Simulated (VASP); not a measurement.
# NaCoO2 (R-3m) in VASP: further runs

The runs below take NaCoO2 through equation of state, with PBE, PBEsol.

Program: VASP 6.6.1. These are calculated values, not measurements. Logs are shortened: lines on timing, memory, paths and dates and some standing lists are left out, and cuts for length are marked.

## 1. The crystal as given

The structure is trigonal, space group R-3m (No. 166). Conventional cell: a = 2.881 Å, b = 2.881 Å, c = 15.440 Å, α = 90.00°, β = 90.00°, γ = 120.00°. Co (site symmetry -3m) has 6 O at 1.93 Å as nearest neighbours. Na (site symmetry -3m) has 6 O at 2.30 Å as nearest neighbours. Around O (site symmetry 3m) lie 3 Co at 1.93 Å.

The cell is a database's computed one.

## 2. Equation of state, PBE, collinear spin, ferromagnetic start, 8.70 Å³/atom (volume scaled by 0.94)

INCAR reads:

```
PREC     = Accurate       # precision mode
ENCUT    = 520            # plane-wave cutoff, eV
EDIFF    = 1E-7           # SCF threshold, eV
ISMEAR   = -1             # smearing method
SIGMA    = 0.05           # smearing width, eV
LREAL    = False          # projectors in reciprocal space
LASPH    = True           # aspherical terms in the spheres
NELM     = 120            # most SCF steps
ALGO     = Normal         # electronic algorithm
ISIF     = 2              # what is computed and relaxed
LWAVE    = False          # write WAVECAR
LCHARG   = False          # write CHGCAR
ISPIN    = 2              # spin polarisation
MAGMOM   = 2 0 0 0        # initial moments
LORBIT   = 11             # projections on sites
LMAXMIX  = 4              # l up to which the mixer works
GGA      = PE             # functional
NBANDS   = 26             # bands
```

KPOINTS reads:

```
regular mesh
0
Gamma
  11 11 11
```

POSCAR reads:

```
NaCoO2
1.0
    1.4112746038      0.8147997723      5.0415918835
   -1.4112746038      0.8147997723      5.0415918835
    0.0000000000     -1.6295995448      5.0415918835
Co Na O
1 1 2
Direct
    0.5000000000      0.5000000000      0.5000000000
    0.0000000000      0.0000000000      0.0000000000
    0.7694070600      0.7694070600      0.7694070600
    0.2305929400      0.2305929400      0.2305929400
```

Potentials or basis: VASP PAW PBE potentials, release 64 (Co, Na_pv, O).

Started as:

```console
$ cat potpaw_PBE.64/Co/POTCAR potpaw_PBE.64/Na_pv/POTCAR potpaw_PBE.64/O/POTCAR > POTCAR
$ mpirun -np 1 vasp_std > vasp.out
```

OUTCAR:

```text
PREC = Accurate
   ENCUT = 520
   EDIFF = 1E-7
   ISMEAR = -1
   LREAL = False
   LASPH = True
   NELM = 120
   ISIF = 2
   ISPIN = 2
   LORBIT = 11
   GGA = PE

 Found    146 irreducible k-points:

 Following reciprocal coordinates:
            Coordinates               Weight
  0.000000  0.000000  0.000000      1.000000
  0.090909  0.000000  0.000000      6.000000
  0.181818  0.000000  0.000000      6.000000
  0.272727  0.000000  0.000000      6.000000
  0.363636  0.000000  0.000000      6.000000
  0.454545  0.000000  0.000000      6.000000
   k-points           NKPTS =    146   k-points in BZ     NKDIM =    146   number of bands    NBANDS=     26
   number of dos      NEDOS =    301   number of ions     NIONS =      4
   total plane-waves  NPLWV =  64000
   dimension x,y,z NGX =    40 NGY =   40 NGZ =   40
   dimension x,y,z NGXF=    80 NGYF=   80 NGZF=   80
   ions per type =               1   1   2
   NGX,Y,Z   is equivalent  to a cutoff of  12.55, 12.55, 12.55 a.u.
   NGXF,Y,Z  is equivalent  to a cutoff of  25.10, 25.10, 25.10 a.u.
 SYSTEM =  unknown system
   PREC   = accura    normal or accurate (medium, high low for compatibility)
   ISTART =      0    job   : 0-new  1-cont  2-samecut
   ICHARG =      2    charge: 1-file 2-atom 10-const
   ISPIN  =      2    spin polarized calculation?
   LNONCOLLINEAR =      F non collinear calculations
   LSORBIT =      F    spin-orbit coupling
   LASPH  =      T    aspherical Exc in radial PAW
   ENCUT  =  520.0 eV  38.22 Ry    6.18 a.u.   9.85  9.85  9.85*2*pi/ulx,y,z
   NELM   =    120;   NELMIN=  2; NELMDL= -5     # of ELM steps
   EDIFF  = 0.1E-06   stopping-criterion for ELM
   LREAL  =      F    real-space projection
   EDIFFG = 0.1E-05   stopping-criterion for IOM
   NSW    =      0    number of steps for IOM
   IBRION =     -1    ionic relax: 0-MD 1-quasi-New 2-CG
   NFREE  =      0    steps in history (QN), initial steepest desc. (CG)
   ISIF   =      2    stress and relaxation
   ISYM   =      2    0-nonsym 1-usesym 2-fastsym
   POTIM  = 0.5000    time-step for ionic-motion
   TEBEG  =    0.0;   TEEND  =   0.0 temperature during run
   PSTRESS=    0.0 pullay stress
   NELECT =      28.0000    total number of electrons
   NUPDOWN=      -1.0000    fix difference up-down
   EMIN   =  10.00;   EMAX   =-10.00  energy-range for DOS
   EFERMI =   0.00;   METHOD = LEGACY
   ISMEAR =    -1;   SIGMA  =   0.05  broadening in eV -4-tet -1-fermi 0-gaus
   EFERMI_NEDOS =   21; number of points for ismear=-14 and -15
   IALGO  =     38    algorithm
   IMIX   =      4    mixing-type and parameters
     AMIX     =   0.40;   BMIX     =  1.00
     AMIX_MAG =   1.60;   BMIX_MAG =  1.00
  volume/ion in A,a.u.               =       8.70        58.68
  Fermi-wavevector in a.u.,A,eV,Ry     =   1.522885  2.877835 31.554334  2.319178
  Thomas-Fermi vector in A             =   2.631403
   LORBIT       =     11    0 simple, 1 ext, 2 COOP (PROOUT), +10 PAW based schemes
   GGA     = PE    functional components
   LHFCALC =     F    Hartree Fock is set to
   AEXX    =    0.0000 exact exchange contribution
   IVDW    =     0    specifies the selected vdW correction
   LEPSILON=     F    determine dielectric tensor
   LRPA    =     F    only Hartree local field effects (RPA)
 spin polarized calculation
  energy-cutoff  :      520.00
  volume of cell :       34.78
 maximum number of plane-waves:       948
   NGX = 19   NGY = 19   NGZ = 19

 number of electron      27.9999991 magnetization       0.0000848

 number of electron      27.9999991 magnetization      -0.0001065

 Free energy of the ion-electron system (eV)
  ---------------------------------------------------
  ext. energy  EPLUGINS =         0.00000000
  ---------------------------------------------------
  free energy    TOTEN  =       -23.33237122 eV

  energy without entropy =      -23.33236993  energy(sigma->0) =      -23.33237057

 E-fermi :   7.3009     XC(G=0): -12.0022

 val. band max:        6.7195523082   @ k =  -0.4545   0.3636   0.3636
 cond. band min:       7.8173556882   @ k =  -0.4545   0.2727   0.2727
 fundamental gap:      1.0978033800
 Fermi energy:         7.3009203650

 spin component 1

 k-point     1 :       0.0000    0.0000    0.0000
  band No.  band energies     occupation
      1     -16.6368      1.00000
      2     -16.3387      1.00000
      3     -16.3387      1.00000
      4     -13.7710      1.00000
      5     -11.5747      1.00000
      6      -0.4773      1.00000
[... 18 lines left out ...]
     25      26.8116      0.00000
     26      30.2268      0.00000

 k-point     2 :       0.0909    0.0000    0.0000
  band No.  band energies     occupation
      1     -16.6208      1.00000
      2     -16.3812      1.00000
      3     -16.3455      1.00000
      4     -13.6526      1.00000
      5     -11.5892      1.00000
      6      -0.3318      1.00000
[... 18 lines left out ...]
     25      26.8089      0.00000
     26      29.0075      0.00000

 k-point     3 :       0.1818    0.0000    0.0000
  band No.  band energies     occupation
      1     -16.5775      1.00000
      2     -16.4880      1.00000
      3     -16.3636      1.00000
      4     -13.3323      1.00000
      5     -11.6254      1.00000
      6       0.0530      1.00000
[... 18 lines left out ...]
     25      26.4990      0.00000
     26      27.3637      0.00000

 k-point     4 :       0.2727    0.0000    0.0000
  band No.  band energies     occupation
      1     -16.6202      1.00000
      2     -16.5159      1.00000
      3     -16.3872      1.00000
      4     -12.8954      1.00000
      5     -11.6713      1.00000
      6       0.2364      1.00000
[... 18 lines left out ...]
     25      26.5235      0.00000
     26      26.6672      0.00000

 k-point     5 :       0.3636    0.0000    0.0000
  band No.  band energies     occupation
      1     -16.7319      1.00000
      2     -16.4606      1.00000
      3     -16.4088      1.00000
      4     -12.4490      1.00000
      5     -11.7316      1.00000
      6      -0.1686      1.00000
[... 18 lines left out ...]
     25      25.9466      0.00000
     26      26.9830      0.00000

 k-point     6 :       0.4545    0.0000    0.0000
  band No.  band energies     occupation
      1     -16.7960      1.00000
      2     -16.4271      1.00000
      3     -16.4216      1.00000
      4     -12.1008      1.00000
      5     -11.8350      1.00000
      6      -0.6131      1.00000
[... 18 lines left out ...]
     25      26.0594      0.00000
     26      26.7714      0.00000

 [... further k-points ...]

 spin component 2

 k-point     1 :       0.0000    0.0000    0.0000
  band No.  band energies     occupation
      1     -16.6368      1.00000
      2     -16.3387      1.00000
      3     -16.3387      1.00000
      4     -13.7710      1.00000
      5     -11.5747      1.00000
      6      -0.4774      1.00000
[... 18 lines left out ...]
     25      26.8115      0.00000
     26      30.2268      0.00000

 k-point     2 :       0.0909    0.0000    0.0000
  band No.  band energies     occupation
      1     -16.6208      1.00000
      2     -16.3812      1.00000
      3     -16.3455      1.00000
      4     -13.6526      1.00000
      5     -11.5892      1.00000
      6      -0.3318      1.00000
[... 18 lines left out ...]
     25      26.8089      0.00000
     26      29.0075      0.00000

 k-point     3 :       0.1818    0.0000    0.0000
  band No.  band energies     occupation
      1     -16.5775      1.00000
      2     -16.4880      1.00000
      3     -16.3636      1.00000
      4     -13.3323      1.00000
      5     -11.6254      1.00000
      6       0.0529      1.00000
[... 18 lines left out ...]
     25      26.4990      0.00000
     26      27.3636      0.00000

 k-point     4 :       0.2727    0.0000    0.0000
  band No.  band energies     occupation
      1     -16.6202      1.00000
      2     -16.5159      1.00000
      3     -16.3872      1.00000
      4     -12.8954      1.00000
      5     -11.6713      1.00000
      6       0.2363      1.00000
[... 18 lines left out ...]
     25      26.5235      0.00000
     26      26.6672      0.00000

 k-point     5 :       0.3636    0.0000    0.0000
  band No.  band energies     occupation
      1     -16.7319      1.00000
      2     -16.4606      1.00000
      3     -16.4088      1.00000
      4     -12.4490      1.00000
      5     -11.7316      1.00000
      6      -0.1687      1.00000
[... 18 lines left out ...]
     25      25.9467      0.00000
     26      26.9829      0.00000

 k-point     6 :       0.4545    0.0000    0.0000
  band No.  band energies     occupation
      1     -16.7960      1.00000
      2     -16.4271      1.00000
      3     -16.4216      1.00000
      4     -12.1008      1.00000
      5     -11.8350      1.00000
      6      -0.6131      1.00000
[... 18 lines left out ...]
     25      26.0594      0.00000
     26      26.7713      0.00000

 [... further k-points ...]

------------------------ aborting loop because EDIFF is reached ----------------------------------------

  FORCE on cell =-STRESS in cart. coord.  units (eV):
  Direction    XX          YY          ZZ          XY          YZ          ZX
  --------------------------------------------------------------------------------------
  -------------------------------------------------------------------------------------
  Total        4.8444444      4.8444444      3.7448010      0.0000000     -0.0000000      0.0000000
  in kB      223.1378262    223.1378261    172.4876323      0.0000000     -0.0000000      0.0000000
  external PRESSURE =     206.2544282 kB  Pullay stress =       0.0000000 kB

 VOLUME and BASIS-vectors are now :
 -----------------------------------------------------------------------------
  energy-cutoff  :      520.00
  volume of cell :       34.78
      direct lattice vectors                 reciprocal lattice vectors
     1.411274604  0.814799772  5.041591883     0.354289660  0.204549231  0.066116683
    -1.411274604  0.814799772  5.041591883    -0.354289660  0.204549231  0.066116683
     0.000000000 -1.629599545  5.041591883     0.000000000 -0.409098462  0.066116683

 POSITION                                       TOTAL-FORCE (eV/Angst)
 -----------------------------------------------------------------------------------
      0.00000     -0.00000      7.56239         0.000000      0.000000     -0.000000
      0.00000      0.00000      0.00000         0.000000      0.000000     -0.000000
      0.00000     -0.00000     11.63711         0.000000      0.000000     -0.507310
      0.00000     -0.00000      3.48767         0.000000     -0.000000      0.507310
 -----------------------------------------------------------------------------------
    total drift:                               -0.000000     -0.000000      0.000000

  FREE ENERGIE OF THE ION-ELECTRON SYSTEM (eV)
  ---------------------------------------------------
  free  energy   TOTEN  =       -23.3323712156 eV

  energy  without entropy=      -23.3323699325  energy(sigma->0) =      -23.33237057

 total charge

# of ion       s       p       d       tot
------------------------------------------
    1        0.449   0.708   7.368   8.525
    2        0.081   6.027   0.000   6.107
    3        1.558   3.493   0.000   5.052
    4        1.558   3.493   0.000   5.052
--------------------------------------------------
tot          3.646  13.722   7.368  24.736

 magnetization (x)

# of ion       s       p       d       tot
------------------------------------------
    1        0.000   0.000  -0.000  -0.000
    2        0.000   0.000   0.000   0.000
    3        0.000   0.000   0.000   0.000
    4        0.000   0.000   0.000   0.000
--------------------------------------------------
tot          0.000   0.000  -0.000   0.000
```

It took 7.9 min on 1 thread of Intel Xeon Platinum 8559C (Emerald Rapids), shared host; peak memory 0.42 GiB.

Results:

```yaml
Free_energy: -23.3324 eV
Pressure: 20.6 GPa
Largest_force: 0.507 eV/Å
Band_gap_on_the_k_mesh: 1.10 eV, indirect (least direct gap 1.19 eV)
Net_moment: 0.00 μB per cell
Valence_electrons_inside_the_program's_atomic_spheres: Co 8.53; Na 6.11; O 5.05
```

Caveat: the starting moments collapsed, and a magnetic state may lie lower; an odd mesh through Γ misses points on the zone boundary, where band edges often lie.

## 3. Equation of state, PBE, collinear spin, ferromagnetic start, 8.88 Å³/atom (volume scaled by 0.96)

INCAR reads:

```
PREC = Accurate
ENCUT = 520
EDIFF = 1E-7
ISMEAR = -1
SIGMA = 0.05
LREAL = False
LASPH = True
NELM = 100
ALGO = Normal
ISIF = 2
LWAVE = False
LCHARG = False
ISPIN = 2
MAGMOM = 2 0 0 0
LORBIT = 11
LMAXMIX = 4
GGA = PE
NBANDS = 26
```

KPOINTS reads:

```
Automatic mesh
0
Gamma
  11 11 11
```

POSCAR reads:

```
NaCoO2
1.0
    1.4212134848      0.8205379880      5.0770972214
   -1.4212134848      0.8205379880      5.0770972214
    0.0000000000     -1.6410759760      5.0770972214
Co Na O
1 1 2
Direct
    0.5000000000      0.5000000000      0.5000000000
    0.0000000000      0.0000000000      0.0000000000
    0.7694070600      0.7694070600      0.7694070600
    0.2305929400      0.2305929400      0.2305929400
```

Potentials or basis: VASP PAW PBE potentials, release 64 (Co, Na_pv, O).

Started as:

```console
$ cat potpaw_PBE.64/Co/POTCAR potpaw_PBE.64/Na_pv/POTCAR potpaw_PBE.64/O/POTCAR > POTCAR
$ mpirun -np 1 vasp_std > vasp.out
```

It took 8 min on 1 thread of Intel Xeon Platinum 8559C (Emerald Rapids), shared host; peak memory 0.43 GiB.

It converged, with:

| Item | Value |
| --- | --- |
| Free energy | -23.4163 eV |
| Pressure | 15.4 GPa |
| Largest force | 0.307 eV/Å |
| Band gap on the k mesh | 1.05 eV, indirect (least direct gap 1.15 eV) |
| Net moment | 0.00 μB per cell |
| Valence electrons inside the program's atomic spheres | Co 8.46; Na 6.10; O 5.04 |

Caveat: the starting moments collapsed, and a magnetic state may lie lower; an odd mesh through Γ misses points on the zone boundary, where band edges often lie.

## 4. Equation of state, PBE, collinear spin, ferromagnetic start, 9.07 Å³/atom (volume scaled by 0.98)

INCAR reads:

```
SYSTEM = NaCoO2
PREC = Accurate ; ENCUT = 520
EDIFF = 1E-7 ; ISMEAR = -1
SIGMA = 0.05 ; LREAL = .FALSE.
LASPH = .TRUE. ; NELM = 100
ALGO = Normal ; ISIF = 2
LWAVE = .FALSE. ; LCHARG = .FALSE.
ISPIN = 2 ; MAGMOM = 2 0 0 0
LORBIT = 11 ; LMAXMIX = 4
GGA = PE ; NBANDS = 26
```

KPOINTS reads:

```
Automatic mesh
0
G
  11 11 11
  0 0 0
```

POSCAR reads:

```
NaCoO2
1.0
    1.4310152668      0.8261970495      5.1121127915
   -1.4310152668      0.8261970495      5.1121127915
    0.0000000000     -1.6523940990      5.1121127915
Co Na O
1 1 2
Direct
    0.5000000000      0.5000000000      0.5000000000
    0.0000000000      0.0000000000      0.0000000000
    0.7694070600      0.7694070600      0.7694070600
    0.2305929400      0.2305929400      0.2305929400
```

Started as:

```console
$ cat potpaw_PBE.64/Co/POTCAR potpaw_PBE.64/Na_pv/POTCAR potpaw_PBE.64/O/POTCAR > POTCAR
$ mpirun -np 1 vasp_std > vasp.out
```

It took 8.7 min on 1 thread of Intel Xeon Platinum 8559C (Emerald Rapids), shared host; peak memory 0.44 GiB.

It converged, with:

* Free energy: -23.4774 eV
* Pressure: 10.7 GPa
* Largest force: 0.124 eV/Å
* Band gap on the k mesh: 1.01 eV, indirect (least direct gap 1.10 eV)
* Net moment: 0.00 μB per cell
* Valence electrons inside the program's atomic spheres: Co 8.40; Na 6.09; O 5.03

Caveat: the starting moments collapsed, and a magnetic state may lie lower; an odd mesh through Γ misses points on the zone boundary, where band edges often lie.

## 5. Equation of state, PBE, collinear spin, ferromagnetic start, 9.44 Å³/atom (volume scaled by 1.02)

INCAR reads:

```
ALGO = Normal ; EDIFF = 1E-7
ENCUT = 520 ; GGA = PE
ISIF = 2 ; ISMEAR = -1
ISPIN = 2 ; LASPH = True
LCHARG = False ; LMAXMIX = 4
LORBIT = 11 ; LREAL = False
LWAVE = False ; MAGMOM = 2 0 0 0
NBANDS = 26 ; NELM = 100
PREC = Accurate ; SIGMA = 0.05
```

KPOINTS reads:

```
k-points
0
Gamma
  11 11 11
```

POSCAR reads:

```
NaCoO2
1.0
    1.4502258178      0.8372882662      5.1807399442
   -1.4502258178      0.8372882662      5.1807399442
    0.0000000000     -1.6745765325      5.1807399442
Co Na O
1 1 2
Direct
    0.5000000000      0.5000000000      0.5000000000
    0.0000000000      0.0000000000      0.0000000000
    0.7694070600      0.7694070600      0.7694070600
    0.2305929400      0.2305929400      0.2305929400
```

Started as:

```console
$ cat potpaw_PBE.64/Co/POTCAR potpaw_PBE.64/Na_pv/POTCAR potpaw_PBE.64/O/POTCAR > POTCAR
$ mpirun -np 1 vasp_std > vasp.out
```

It took 8.5 min on 1 thread of Intel Xeon Platinum 8559C (Emerald Rapids), shared host; peak memory 0.45 GiB.

The run converged. Its results:

| Quantity | Value |
| --- | --- |
| Free energy | -23.5403 eV |
| Pressure | 2.8 GPa |
| Largest force | 0.197 eV/Å |
| Band gap on the k mesh | 0.94 eV, indirect (least direct gap 1.02 eV) |
| Net moment | 0.00 μB per cell |
| Valence electrons inside the program's atomic spheres | Co 8.29; Na 6.08; O 5.00 |

Caveat: the starting moments collapsed, and a magnetic state may lie lower; an odd mesh through Γ misses points on the zone boundary, where band edges often lie.

## 6. Equation of state, PBE, collinear spin, ferromagnetic start, 9.62 Å³/atom (volume scaled by 1.04)

INCAR reads:

```
SYSTEM = NaCoO2
  ALGO = Normal
  EDIFF = 1E-7
  ENCUT = 520
  GGA = PE
  ISIF = 2
  ISMEAR = -1
  ISPIN = 2
  LASPH = .TRUE.
  LCHARG = .FALSE.
  LMAXMIX = 4
  LORBIT = 11
  LREAL = .FALSE.
  LWAVE = .FALSE.
  MAGMOM = 2 0 0 0
  NBANDS = 26
  NELM = 100
  PREC = Accurate
  SIGMA = 0.05
```

KPOINTS reads:

```
k-points
0
G
  11 11 11
  0 0 0
```

POSCAR reads:

```
NaCoO2
1.0
    1.4596431324      0.8427253554      5.2143820553
   -1.4596431324      0.8427253554      5.2143820553
    0.0000000000     -1.6854507108      5.2143820553
Co Na O
1 1 2
Direct
    0.5000000000      0.5000000000      0.5000000000
    0.0000000000      0.0000000000      0.0000000000
    0.7694070600      0.7694070600      0.7694070600
    0.2305929400      0.2305929400      0.2305929400
```

Potentials or basis: VASP PAW PBE potentials, release 64 (Co, Na_pv, O).

Started as:

```console
$ cat potpaw_PBE.64/Co/POTCAR potpaw_PBE.64/Na_pv/POTCAR potpaw_PBE.64/O/POTCAR > POTCAR
$ mpirun -np 1 vasp_std > vasp.out
```

It took 11 min on 1 thread of Intel Xeon Platinum 8559C (Emerald Rapids), shared host; peak memory 0.47 GiB.

It converged, with:

```
Free energy                                           : -23.5461 eV
Pressure                                              : -0.6 GPa
Largest force                                         : 0.337 eV/Å
Band gap on the k mesh                                : 0.90 eV, indirect (least direct gap 0.98 eV)
Net moment                                            : 0.00 μB per cell
Valence electrons inside the program's atomic spheres : Co 8.24; Na 6.08; O 4.99
```

Caveat: the starting moments collapsed, and a magnetic state may lie lower; an odd mesh through Γ misses points on the zone boundary, where band edges often lie.

## 7. Equation of state, PBE, collinear spin, ferromagnetic start

Potentials or basis: VASP PAW PBE potentials, release 64 (Co, Na_pv, O).

This step only gathers the single runs of the series.

Results:

| Item | Value |
| --- | --- |
| Equilibrium volume | 9.60 Å³/atom (rough: see the caveat) |
| Bulk modulus at fixed shape and positions | 168 GPa (rough) |

Energy against volume, from the lowest point:
```csv
volume (Å³/atom),energy (meV/atom)
8.696,53.44
8.881,32.45
9.066,17.18
9.251,7.02
9.436,1.45
9.621,0.00
```

Caveat: the minimum lies near or beyond the end of the volumes run; the cell was scaled at fixed shape and fractional positions, which overstates the stiffness of a crystal with free parameters, most of all of layers and chains.

(Continued in part 2 of 2.)
